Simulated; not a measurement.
**BaCo2As2: one candidate structure**

Where does BaCo2As2 go from the start given, structure listed in a database for this formula (I4/mmm, No. 139)?

Computed with an electronic-structure code (DFT PBE, scalar-relativistic, plane waves, PAW, unless a step's input says otherwise).

### Step 1. Starting point

It takes space group I4/mmm (No. 139, tetragonal). Conventional cell: a = 4.002 Å, b = 4.002 Å, c = 12.391 Å, α = 90.00°, β = 90.00°, γ = 90.00°. Ba (site symmetry 4/mmm) has 8 As at 3.43 Å and 8 Co at 3.69 Å in its first shell of neighbours. Co (site symmetry -4m2) has 4 As at 2.31 Å in its first shell of neighbours. As (site symmetry 4mm) has 4 Co at 2.31 Å and 4 Ba at 3.43 Å in its first shell of neighbours.

Coordinates:

```cif
data_structure
_symmetry_space_group_name_H-M 'P 1'
_symmetry_Int_Tables_number 1
_cell_length_a 6.8113
_cell_length_b 6.8113
_cell_length_c 6.8113
_cell_angle_alpha 145.832
_cell_angle_beta 145.832
_cell_angle_gamma 49.096
_cell_volume 99.23
loop_
_atom_site_label
_atom_site_type_symbol
_atom_site_fract_x
_atom_site_fract_y
_atom_site_fract_z
_atom_site_occupancy
Ba1 Ba 0.00000 0.00000 0.00000 1
Co1 Co 0.75000 0.25000 0.50000 1
Co2 Co 0.25000 0.75000 0.50000 1
As1 As 0.65708 0.65708 0.00000 1
As2 As 0.34292 0.34292 0.00000 1
```

### Step 2. A first look at the start

The input, input.yaml:

```yaml
crystal:
  lattice:
    - [-2.0009678431, 2.0009678431, 6.1956056272]
    - [2.0009678431, -2.0009678431, 6.1956056272]
    - [2.0009678431, 2.0009678431, -6.1956056272]
  atoms:
    - { symbol: Ba, position: [0.0, 0.0, 0.0] }
    - { symbol: Co, position: [0.75, 0.25, 0.5], spin: 3.0 }
    - { symbol: Co, position: [0.25, 0.75, 0.5], spin: 3.0 }
    - { symbol: As, position: [0.65708188, 0.65708188, 0.0] }
    - { symbol: As, position: [0.34291812, 0.34291812, 0.0] }
basis:
  ecutwfc: 420
kpoints:
  mp_grid: { grid: [6, 6, 6] }
hamiltonian:
  xc: pbe
scf:
  occupations: { method: gaussian, width: 0.1 }
  lower_state_search: "off"
output:
  forces: true
  stress: true
  eigenvalues: true
  populations: true
magnetization:
  spin_polarized: true
```

Started as:

```bash
$ dft run input.yaml --threads 1 --pin off --max-ram 2560MiB --backend cpu --events-out ev --progress --plain --runs-dir out
```

Output:

```text
[... 49 lines left out ...]
SCF 1 converged in 15 iterations: F = -25917.211227 eV  dr2 = 1.53e-8
SCF converged after 15 iterations
Magnetization: 1.0782 μB (37.5391 up, 36.4609 down)
Absolute magnetization: 1.1856 μB (∫|ρ↑−ρ↓|, with the PAW one-centre terms)
Spin contamination: 0.0270 ħ² per cell (⟨S²⟩ above its minimum at these occupations)
Per-site moments (μB) at R_I (Å): [(0.010644579496459926, 1.4167650375161243), (0.5312733554715515, 0.9522873818087448), (0.5312733554715512, 0.9522873818087448), (-0.0014380720041544369, 0.9522873818087448), (-0.0014380720041546453, 0.9522873818087451)]
Free energy (F): -25917.211227 eV
Harris-Foulkes:  -25917.211227 eV  (|F-HF|=3.02e-9)
Internal energy: -25917.198891 eV  (E = F + TS)
E sigma→0 (E₀):  -25917.205059 eV
Entropy (-TS):   -0.012336 eV (-2.467 meV/atom)
Fermi energy:    12.792033 eV
--- Per-component energies (eV) ---
  E_band       = -1089.632292
  E_kinetic    = 1289.005055
  E_local      = -13907.894559  (includes V_loc(G=0)·N_el)
  E_nonlocal   = -364.716541
  E_hartree    = 6582.683128
  E_xc         = -646.294830
  E_vxc        = -707.160139  (∫ρ·V_xc dr)
  E_paw        = -11935.187155  (= ΣΔE_a)
  E_vpaw       = -564.236551  (= ΣTr[D̂ρ^β])
  E_aug_tail   = 0.000217  (compensation charges beyond the density's cutoff)
  E_ewald      = -6934.794207
  E_smearing   = -0.012336  (= −TS)
  E_closure    = 0.000000  (closes the sum)
  Σ components = -25917.211227   (vs F -25917.211227, Δ=0.00e0)
--- Forces (eV/Å), atoms counted from 1 ---
  atom   1  Ba     0.00000000     0.00000000    -0.00000000
  atom   2  Co    -0.00000000    -0.00000000     0.00000000
  atom   3  Co    -0.00000000    -0.00000000     0.00000000
  atom   4  As    -0.00000000     0.00000000    -0.54429415
  atom   5  As    -0.00000000     0.00000000     0.54429415
  max |Σ_I F_I| component: 1.11e-16 eV/Å
--- Stress (GPa, compression-positive) ---
        1.062876       0.000000      -0.000000
        0.000000       1.062876       0.000000
        0.000000      -0.000000       1.678711
  P = ⅓ Tr σ = 1.2682 GPa (12.682 kbar)
--- Band table (eV; the first three rows and the last of 60) ---
  k-point 0 ↑: bands = ["-82.3306", "-82.3235", "-45.7885", "-45.7885", "-45.7475", "-45.7475", "-45.3944", "-45.3858", "-22.8205", "-22.8205", "-22.8186", "-22.8186", "-22.8164", "-22.8141", "-22.8092", "-22.8092", "-22.7999", "-22.7972", "-15.3247", "-0.8179", "-0.3382", "-0.3382", "0.0851", "2.1995", "7.6113", "8.9733", "9.1800", "9.1800", "9.5526", "9.5526", "9.6150", "11.2951", "11.4492", "11.6269", "11.9141", "11.9293", "11.9293", "13.0635", "14.9331", "14.9331", "15.5563", "15.7284", "16.2608", "16.5822", "16.9099", "17.7873", "17.7873", "17.8113"]
  k-point 1 ↑: bands = ["-82.3296", "-82.3244", "-45.7898", "-45.7773", "-45.7590", "-45.7465", "-45.3932", "-45.3868", "-22.8212", "-22.8202", "-22.8199", "-22.8189", "-22.8155", "-22.8139", "-22.8092", "-22.8090", "-22.7996", "-22.7976", "-15.2957", "-0.7347", "-0.6815", "-0.5010", "0.6825", "2.0208", "7.9314", "8.6363", "8.7322", "9.1420", "9.2932", "9.6671", "9.8616", "11.1824", "11.4173", "11.4771", "11.5116", "11.6106", "12.2689", "13.1280", "13.5906", "14.8948", "15.4350", "16.2532", "16.8861", "17.0070", "17.3379", "17.7766", "17.9327", "18.4880"]
  k-point 2 ↑: bands = ["-82.3278", "-82.3261", "-45.7923", "-45.7821", "-45.7549", "-45.7446", "-45.3909", "-45.3888", "-22.8225", "-22.8222", "-22.8197", "-22.8194", "-22.8139", "-22.8134", "-22.8093", "-22.8086", "-22.7991", "-22.7984", "-15.2386", "-0.9591", "-0.8056", "-0.4577", "1.4007", "1.8374", "7.2714", "7.3557", "9.3033", "9.3928", "9.5270", "9.7848", "10.1790", "10.7204", "11.0762", "11.1336", "11.2511", "11.5058", "12.3014", "12.6367", "12.9328", "13.2789", "15.7825", "16.5532", "16.6302", "16.7774", "17.0394", "17.7598", "19.8704", "19.8810"]
  k-point 29 ↓: bands = ["-81.6981", "-81.6910", "-45.1003", "-45.1003", "-45.0582", "-45.0582", "-44.9215", "-44.9126", "-22.8213", "-22.8213", "-22.8191", "-22.8191", "-22.8149", "-22.8126", "-22.8117", "-22.8100", "-22.7997", "-22.7971", "-15.3180", "-1.1846", "-0.3264", "-0.3264", "1.0021", "1.6214", "8.1125", "8.9342", "9.2360", "9.2360", "9.7678", "9.7678", "10.4260", "11.4627", "11.9536", "12.2900", "12.4137", "12.4137", "12.8000", "12.9675", "13.7127", "14.9254", "14.9254", "15.6132", "16.9630", "17.8000", "18.0688", "18.0688", "18.1379", "18.3751"]
--- Löwdin populations: 5 sites ---
  site symbol       q [e]    m [muB]
     0     Ba      8.3629     0.0057
     1     Co     16.6279     0.5239
     2     Co     16.6279     0.5239
     3     As     15.7283     0.0243
     4     As     15.7283     0.0243
  spilling = 0.012494 (of n_electrons = 74.000000)
```

Run time: 38 s. Hardware: 1 thread of Arm Neoverse V1, shared host; peak memory 0.52 GiB.

By site:

| atom | moment in the atom's sphere (μB) | Löwdin electrons |
| --- | --- | --- |
| Ba1 | 0.01 | 8.36 |
| Co2 | 0.53 | 16.63 |
| Co3 | 0.53 | 16.63 |
| As4 | 0.00 | 15.73 |
| As5 | 0.00 | 15.73 |

The Löwdin counts miss 0.92 of the 74 electrons, which the atomic orbitals do not span, so they are no charges.

From the probe: pressure 1.3 GPa, largest force 0.54 eV/Å, gap on this mesh none (metal). With stress or forces this large, a rough relaxation on a coarse mesh goes ahead of the careful one.

### Step 3. Coarse relaxation

Changes to input.yaml since step 2:

```diff
@@ -7,4 +7,4 @@
     - { symbol: Ba, position: [0.0, 0.0, 0.0] }
-    - { symbol: Co, position: [0.75, 0.25, 0.5], spin: 3.0 }
-    - { symbol: Co, position: [0.25, 0.75, 0.5], spin: 3.0 }
+    - { symbol: Co, position: [0.75, 0.25, 0.5], spin: 0.58 }
+    - { symbol: Co, position: [0.25, 0.75, 0.5], spin: 0.58 }
     - { symbol: As, position: [0.65708188, 0.65708188, 0.0] }
@@ -27 +27,6 @@
   spin_polarized: true
+relax:
+  adjacent_minimum: "off"
+  f_tol: 0.04
+  max_steps: 70
+  cell: { stress_tol: 0.4 }
```

Started as:

```bash
$ dft run input.yaml --threads 1 --pin off --max-ram 2560MiB --backend cpu --events-out ev --progress --plain --runs-dir out
```

Output:

```text
Warning: RAYON_NUM_THREADS=1 ignored (pool sized by the plan → 1); use --threads N
basis.fft_grid_basis auto: the FFT boxes are laid along the combinations [[1, 0, 1], [0, 1, 1], [0, 0, 1]] of the cell's own vectors, 4.002, 4.002 and 6.811 Å long. The dense box has 27×27×48 points. Along the cell's own vectors, as sized, it would have 48×48×48, 3.16 times as many. Of the 16 symmetry operations that the crystal satisfies within crystal.symmetry.tolerance (time reversal apart; of a slab, those that keep its plane) the dense box along the cell's own vectors carries 16, and the one as laid loses 12 of those. basis.fft_grid_basis: typed keeps the cell's own vectors: state it where this run's energies or levels are differenced outside the engine with another run's, or held beside a run that keeps those vectors.
Engine: dft, aarch64-unknown-linux-gnu
Pseudopotentials: kind: paw
Pseudopotential: Ba, paw, valence charge 10, recommended cutoff 420 eV (normal), Ba.paw
Pseudopotential: Co, paw, valence charge 17, recommended cutoff 420 eV (normal), Co.paw
Pseudopotential: As, paw, valence charge 15, recommended cutoff 420 eV (normal), As.paw
Functional definition: PBE
  parameter kappa = 0.804
  parameter beta = 0.06672455060314922
  exchange = pbe_x(kappa = kappa, mu = beta*pi^2/3)
  correlation = pbe_c(beta = beta)
Crystal: 5 atoms, lattice volume = 99.226 Å³
Basis set: ecut = 420 eV, 1953 PW (Γ), FFT grids on a1+a3, a2+a3, a3, exchange–correlation on 54×54×96 points (8 copies of the dense FFT grid, shifted against one another)
Bands: 46, of which v1, the nominal top of the filled ones, is band 37 counted from 1 (36 counted from 0)
Symmetry: 16 space group operations
Space group: I4/mmm (ITA 139), of the structure as read, at distance tolerance 4.6e-5 Å
Magnetic group: BNS 139.531 (UNI 1191), of the structure as read, at distance tolerance 4.6e-5 Å
k-points: 30 of 216
Non-local potential: Ba, projectors of the file, l = 0: 3, l = 1: 2, l = 2: 2, l = 3: 2
Non-local potential: Co, projectors of the file, l = 0: 3, l = 1: 2, l = 2: 3, l = 3: 1
Non-local potential: As, projectors of the file, l = 0: 2, l = 1: 2, l = 2: 3, l = 3: 1
PAW form: soft (Blöchl's): semilocal exchange-correlation on the pseudo side does not see the compensation charge
PAW one-centre angular grid: Ba, 194 points (default); XC on 64 Gauss nodes
PAW one-centre angular grid: Co, 590 points (default); XC on 64 Gauss nodes
PAW one-centre angular grid: As, 590 points (default); XC on 64 Gauss nodes
Initial density: superposition of atomic densities (chi_scale 0.1, normalization cell, long waves kept (reshape's long-wave potential 0.02 eV rms))
Starting moments: Σ|m| = 1.16 μB on 2 of 5 sites
Initial wavefunctions: pseudopotential atomic-orbital guess
Functional: x = pbe(κ = 0.804, μ = 0.2195149727645171), c = pbe(β = 0.06672455060314922)
SCF iter   1: F=—  HF=-25919.521235 eV  |F-HF|=—  |Δ(HF+E_count)|=         —  Δρ=8.09e-2 (↑5.38e-2 ↓8.09e-2)  dr2=1.82e1  dr2_m=2.04e-1  M=0.617 μB ∫|m|=0.655 μB  β_m=0.30  ethr=3.10e-3  ⟨swp⟩=9.1  Hψ=13143  notcnv=0  defer=17
preconditioner: auto → Kerker (q_TF=auto, 2.598 Å⁻¹)  [metal: Δε(μ)=0.028 eV  Ē_g=8.352 eV  σ=0.100 eV  W_gap=0.15  n_scr=32 (ndim 8)  ℏωp=22.4 eV  f_vac=0.000  D(μ)=2.82/eV (n_scr^D=24)]
spin=Collinear: Kerker preconditioning applied to the charge; magnetization (m = ρ↑ − ρ↓) channel mixes plain (no charge-response kernel on spin).
SCF iter   2: F=—  HF=-25918.548004 eV  |F-HF|=—  |Δ(HF+E_count)|=   9.73e-1  Δρ=7.41e-2 (↑7.41e-2 ↓5.07e-2)  dr2=1.25e1  dr2_m=1.53e-1  M=0.487 μB ∫|m|=0.632 μB  β_m=0.30  ethr=3.10e-3  ⟨swp⟩=3.0  Hψ=6154  notcnv=0  defer=172
SCF iter   3: F=—  HF=-25917.692318 eV  |F-HF|=—  |Δ(HF+E_count)|=   8.56e-1  Δρ=1.66e-2 (↑1.59e-2 ↓1.66e-2)  dr2=1.57e0  dr2_m=2.12e-2  M=0.899 μB ∫|m|=0.940 μB  β_m=1.00  ethr=3.10e-3  ⟨swp⟩=2.8  Hψ=4895  notcnv=0  defer=178
SCF iter   4: F=—  HF=-25917.209080 eV  |F-HF|=—  |Δ(HF+E_count)|=   4.83e-1  Δρ=9.02e-3 (↑4.47e-3 ↓9.02e-3)  dr2=1.42e-1  dr2_m=1.44e-2  M=0.985 μB ∫|m|=1.040 μB  β_m=1.00  ethr=2.12e-3  ⟨swp⟩=3.2  Hψ=4120  notcnv=0  defer=178
SCF iter   5: F=—  HF=-25917.193022 eV  |F-HF|=—  |Δ(HF+E_count)|=   1.61e-2  Δρ=5.65e-3 (↑3.42e-3 ↓5.65e-3)  dr2=8.17e-2  dr2_m=3.62e-3  M=1.021 μB ∫|m|=1.086 μB  β_m=1.00  ethr=1.92e-4  ⟨swp⟩=2.6  Hψ=5835  notcnv=0  defer=160
SCF iter   6: F=—  HF=-25917.194912 eV  |F-HF|=—  |Δ(HF+E_count)|=   1.89e-3  Δρ=1.84e-3 (↑1.84e-3 ↓1.63e-3)  dr2=2.82e-3  dr2_m=9.20e-4  M=1.033 μB ∫|m|=1.102 μB  β_m=0.30  ethr=1.10e-4  ⟨swp⟩=2.0  Hψ=4798  notcnv=0  defer=160
Mixer restart at iter 6: flushing history
spin-set hold released at iteration 6 (site moments contracting): the magnetisation degrees of freedom join the quasi-Newton model from the next iteration; the mixer history was flushed
SCF iter   7: F=—  HF=-25917.199934 eV  |F-HF|=—  |Δ(HF+E_count)|=   5.02e-3  Δρ=1.68e-3 (↑1.54e-3 ↓1.68e-3)  dr2=1.80e-3  dr2_m=1.63e-3  M=1.044 μB ∫|m|=1.118 μB  β_m=0.64  ethr=3.81e-6  ⟨swp⟩=2.0  Hψ=4795  notcnv=0  defer=160
SCF iter   8: F=—  HF=-25917.212480 eV  |F-HF|=—  |Δ(HF+E_count)|=   1.25e-2  Δρ=3.99e-3 (↑3.99e-3 ↓2.00e-3)  dr2=2.56e-2  dr2_m=1.13e-3  M=1.062 μB ∫|m|=1.150 μB  β_m=0.61  ethr=2.43e-6  ⟨swp⟩=2.1  Hψ=4856  notcnv=0  defer=160
SCF iter   9: F=—  HF=-25917.212302 eV  |F-HF|=—  |Δ(HF+E_count)|=   1.78e-4  Δρ=3.05e-3 (↑1.24e-3 ↓3.05e-3)  dr2=1.19e-2  dr2_m=8.33e-4  M=1.073 μB ∫|m|=1.172 μB  β_m=0.53  ethr=2.43e-6  ⟨swp⟩=2.6  Hψ=5252  notcnv=0  defer=159
SCF iter  10: F=—  HF=-25917.211281 eV  |F-HF|=—  |Δ(HF+E_count)|=   1.02e-3  Δρ=1.26e-3 (↑2.82e-4 ↓1.26e-3)  dr2=1.43e-3  dr2_m=2.38e-4  M=1.075 μB ∫|m|=1.178 μB  β_m=0.76  ethr=2.43e-6  ⟨swp⟩=2.4  Hψ=5019  notcnv=0  defer=159
SCF iter  11: F=—  HF=-25917.211280 eV  |F-HF|=—  |Δ(HF+E_count)|=   9.26e-7  Δρ=6.29e-4 (↑3.18e-4 ↓6.29e-4)  dr2=6.18e-4  dr2_m=2.26e-5  M=1.077 μB ∫|m|=1.183 μB  β_m=0.88  ethr=1.93e-6  ⟨swp⟩=1.2  Hψ=2667  notcnv=0  defer=159
SCF iter  12: F=—  HF=-25917.211225 eV  |F-HF|=—  |Δ(HF+E_count)|=   5.45e-5  Δρ=3.89e-5 (↑3.89e-5 ↓2.39e-5)  dr2=2.67e-6  dr2_m=4.63e-7  M=1.078 μB ∫|m|=1.184 μB  β_m=0.84  ethr=8.36e-7  ⟨swp⟩=2.0  Hψ=3311  notcnv=0  defer=159
SCF iter  13: F=—  HF=-25917.211228 eV  |F-HF|=—  |Δ(HF+E_count)|=   2.28e-6  Δρ=6.86e-5 (↑6.86e-5 ↓6.29e-5)  dr2=1.48e-5  dr2_m=2.92e-8  M=1.078 μB ∫|m|=1.185 μB  β_m=0.84  ethr=3.60e-9  ⟨swp⟩=2.9  Hψ=5033  notcnv=0  defer=159
SCF iter  14: F=—  HF=-25917.211227 eV  |F-HF|=—  |Δ(HF+E_count)|=   1.06e-6  Δρ=3.86e-6 (↑2.92e-6 ↓3.86e-6)  dr2=1.38e-7  dr2_m=2.09e-9  M=1.078 μB ∫|m|=1.185 μB  β_m=0.90  ethr=3.60e-9  ⟨swp⟩=2.0  Hψ=4028  notcnv=0  defer=159
SCF iter  15: F=-25917.211227 eV  HF=-25917.211227 eV  |F-HF|=3.86e-8  |Δ(HF+E_count)|=   1.66e-9  Δρ=1.97e-6 (↑1.68e-6 ↓1.97e-6)  dr2=4.33e-8  dr2_m=1.41e-10  M=1.078 μB ∫|m|=1.185 μB  ethr=1.35e-10  ⟨swp⟩=13.3  Hψ=12541  notcnv=0
SCF 1 converged in 15 iterations: F = -25917.211227 eV  dr2 = 4.33e-8
relax step   1: F+E_penalty+E_count = -25917.21122664 eV  Δ(F+E_penalty+E_count) = +0.000e0 eV  max|allowed force component| = 5.443e-1 eV/Å  Δτ_max = 0.0000 Å  P = +1.268 GPa  Ω = 99.226 Å³  (15 SCF iters, dr2 threshold 1.00e-7 eV, accepted)
[... 19 lines left out ...]
relax step   2: F+E_penalty+E_count = -25917.23331302 eV  Δ(F+E_penalty+E_count) = -2.209e-2 eV  max|allowed force component| = 1.034e-1 eV/Å  Δτ_max = 0.0403 Å  P = +0.857 GPa  Ω = 98.446 Å³  energy of the carried Pulay correction = +2.194e-4 eV  (9 SCF iters, dr2 threshold 5.00e-7 eV, accepted)
[... 13 lines left out ...]
relax step   3: F+E_penalty+E_count = -25917.23656770 eV  Δ(F+E_penalty+E_count) = -3.255e-3 eV  max|allowed force component| = 4.664e-3 eV/Å  Δτ_max = 0.0026 Å  P = +0.050 GPa  Ω = 99.260 Å³  energy of the carried Pulay correction = -9.553e-6 eV  (8 SCF iters, dr2 threshold 5.00e-7 eV, accepted)
[... 10 lines left out ...]
relax step   4: F+E_penalty+E_count = -25917.23661199 eV  Δ(F+E_penalty+E_count) = -4.429e-5 eV  max|allowed force component| = 4.603e-3 eV/Å  Δτ_max = 0.0000 Å  P = +0.052 GPa  Ω = 99.260 Å³  stress off target by 1.71e-1 GPa  SCF on the basis re-selected at this cell (its energy is not comparable with the rows above)  (5 SCF iters)
basis re-selected at this cell: Δ(F+E_penalty+E_count) = -4.429e-5 eV, ΔP = +0.001 GPa vs the last step (what re-selecting the basis moved, of the pressure what is left beyond the Pulay correction that the steps carried, after the strain that the cell walked since its last selection, with what the two solves' SCF thresholds leave and, on support functions, any second-order correction that the steps lacked; it is no measure of the basis error at this ecutwfc). This SCF's stress stands 1.71e-1 GPa from its target on what of the cell is left free (relax.cell.stress_tol is 4.00e-1 GPa) and its largest allowed force component is 4.60e-3 eV/Å (relax.f_tol is 4.00e-2 eV/Å): within both
SCF converged after 5 iterations
Magnetization: 1.0557 μB (37.5279 up, 36.4721 down)
Absolute magnetization: 1.1683 μB (∫|ρ↑−ρ↓|, with the PAW one-centre terms)
Spin contamination: 0.0274 ħ² per cell (⟨S²⟩ above its minimum at these occupations)
Per-site moments (μB) at R_I (Å): [(0.014700195903210662, 1.4066463436136423), (0.5169122187605207, 0.9605130483881554), (0.5169122187605211, 0.9605130483881554), (-0.002560759935348657, 0.9605130483881557), (-0.002560759935348669, 0.9605130483881554)]
Free energy (F): -25917.236612 eV
Harris-Foulkes:  -25917.236612 eV  (|F-HF|=1.31e-9)
Internal energy: -25917.220850 eV  (E = F + TS)
E sigma→0 (E₀):  -25917.228731 eV
Entropy (-TS):   -0.015762 eV (-3.152 meV/atom)
Fermi energy:    12.736175 eV
--- Per-component energies (eV) ---
  E_band       = -1089.011046
  E_kinetic    = 1287.527697
  E_local      = -13772.614402  (includes V_loc(G=0)·N_el)
  E_nonlocal   = -364.969218
  E_hartree    = 6515.448760
  E_xc         = -645.821057
  E_vxc        = -706.520028  (∫ρ·V_xc dr)
  E_paw        = -11934.703636  (= ΣΔE_a)
  E_vpaw       = -563.329753  (= ΣTr[D̂ρ^β])
  E_aug_tail   = 0.000219  (compensation charges beyond the density's cutoff)
  E_ewald      = -7002.089214
  E_smearing   = -0.015762  (= −TS)
  E_closure    = -0.000000  (closes the sum)
  Σ components = -25917.236612   (vs F -25917.236612, Δ=0.00e0)
--- Forces (eV/Å), atoms counted from 1 ---
  atom   1  Ba     0.00000000    -0.00000000    -0.00000000
  atom   2  Co     0.00000000    -0.00000000     0.00000000
  atom   3  Co     0.00000000     0.00000000     0.00000000
  atom   4  As     0.00000000     0.00000000    -0.00460263
  atom   5  As     0.00000000     0.00000000     0.00460263
  max |Σ_I F_I| component: 1.73e-18 eV/Å
--- Stress (GPa, compression-positive) ---
       -0.007952       0.000000       0.000000
        0.000000      -0.007952      -0.000000
       -0.000000       0.000000       0.171475
  P = ⅓ Tr σ = 0.0519 GPa (0.519 kbar)
--- Band table (eV; the first three rows and the last of 60) ---
  k-point 0 ↑: bands = ["-82.3176", "-82.3103", "-45.7542", "-45.7542", "-45.7117", "-45.7117", "-45.4170", "-45.4080", "-22.8299", "-22.8299", "-22.8286", "-22.8286", "-22.8253", "-22.8233", "-22.8186", "-22.8182", "-22.8107", "-22.8087", "-15.3341", "-0.8556", "-0.3451", "-0.3451", "0.1700", "2.2332", "7.5278", "9.0279", "9.2109", "9.2109", "9.6755", "9.6755", "9.6981", "11.2917", "11.3609", "11.7125", "11.9637", "11.9637", "11.9981", "13.0022", "14.8410", "14.8410", "15.3124", "15.7152", "16.3477", "16.5111", "16.9623", "17.7901"]
[... 3 lines left out ...]
--- Relaxed structure (3 steps of the walk, 3 accepted, 1 SCFs on fresh bases) ---
  F+E_penalty+E_count = -25917.23661199 eV   max|allowed force component| = 4.603e-3 eV/Å   (the final SCF, on the basis selected at the relaxed cell)
  cell:  # Å, volume = 99.2597 Å³
    - [-1.9928454278626873, 1.9928454278626873, 6.2483572730636405]
    - [1.9928454278626873, -1.9928454278626873, 6.2483572730636405]
    - [1.9928454278626873, 1.9928454278626873, -6.2483572730636405]
  atoms:
    - { symbol: Ba, position: [6.015619988061279e-37, -1.744529796537771e-35, -1.6843735966571582e-35] }
    - { symbol: Co, position: [0.7500000000000001, 0.24999999999999992, 0.5000000000000001] }
    - { symbol: Co, position: [0.24999999999999992, 0.7500000000000001, 0.5000000000000001] }
    - { symbol: As, position: [0.6536234411564855, 0.6536234411564855, -5.218134071566161e-36] }
    - { symbol: As, position: [0.3463765588435145, 0.3463765588435145, -1.4927755691207666e-36] }
--- Löwdin populations: 5 sites ---
  site symbol       q [e]    m [muB]
     0     Ba      8.3600     0.0074
     1     Co     16.6178     0.5104
     2     Co     16.6178     0.5104
     3     As     15.7418     0.0213
     4     As     15.7418     0.0213
  spilling = 0.012442 (of n_electrons = 74.000000)
```

Wall time 1.9 min (1 thread of Arm Neoverse V1, shared host); peak memory 0.53 GiB.

The steps of the relaxation:

```csv
step,energy from step 1 (eV/cell),largest force component (eV/Å),pressure (GPa),volume (Å³)
1,0.0000,0.5443,1.27,99.23
2,-0.0221,0.1034,0.86,98.45
3,-0.0253,0.0047,0.05,99.26
4,-0.0254,0.0046,0.05,99.26
```

Step 1 is the start. Step 4 repeats the geometry before it on a plane-wave basis chosen anew for that cell, so its energy need not be comparable with the rows above.

Lengths and angles in the start's conventional setting:

|  | before | after | change |
| --- | --- | --- | --- |
| a (Å) | 4.002 | 3.986 | -0.4 % |
| b (Å) | 4.002 | 3.986 | -0.4 % |
| c (Å) | 12.391 | 12.497 | +0.9 % |
| volume (Å³/atom) | 19.85 | 19.85 | 0.0 % |
| shortest distance (Å) | 2.309 | 2.329 | +0.9 % |
| space group (0.01 Å) | I4/mmm | I4/mmm | same |

The run keeps the 16 symmetry operations of the start, so it could not have lowered the symmetry.

Site by site:

| atom | moment in the atom's sphere (μB) | Löwdin electrons |
| --- | --- | --- |
| Ba1 | 0.01 | 8.36 |
| Co2 | 0.52 | 16.62 |
| Co3 | 0.52 | 16.62 |
| As4 | 0.00 | 15.74 |
| As5 | 0.00 | 15.74 |

The Löwdin counts miss 0.92 of the 74 electrons, which the atomic orbitals do not span, so they are no charges.

[end of part 1 of 2]
